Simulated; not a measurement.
Space group Pm-3m (No. 221). a = 3.383 Å, b = 3.383 Å, c = 3.383 Å, α = 90.00°, β = 90.00°, γ = 90.00°
```json
{"atom": "Y", "site": "1b", "symmetry": "m-3m", "x": "0.5000", "y": "0.5000", "z": "0.5000"}
{"atom": "Rh", "site": "1a", "symmetry": "m-3m", "x": "0.0000", "y": "0.0000", "z": "0.0000"}
```

Equation of state of this YRh structure (not necessarily the ground state), with shape and atoms relaxed at each volume where symmetry leaves them free. It has no gap at any of these volumes. All numbers below come from DFT PBEsol, scalar-relativistic, plane waves, PAW.

Settings: cutoff 420 eV, Γ-centred mesh 12×12×12 on the computed 2-atom cell, Gaussian smearing of 0.10 eV; no spin polarisation.

```csv
V (Å³/atom),E − E(largest V) (meV/atom),P (GPa)
18.204,5.61,8.61
18.785,-16.90,3.96
19.365,-23.86,0.01
19.946,-17.58,-3.36
20.527,0.00,-6.23
```

Fit a third-order Birch–Murnaghan equation to E(V).

V0 = 19.36 Å³/atom, B0 = 121 GPa, B0' = 4.3.

Time and hardware: 5 of the runs behind this (inputs of 2 atoms) needed 2.9 to 9.6 s of wall time each (median 3.1 s), on 1 to 2 threads of Arm Neoverse V1 or Intel Xeon Platinum 8488C (Sapphire Rapids). The hosts were shared with other jobs. The program was a development build.
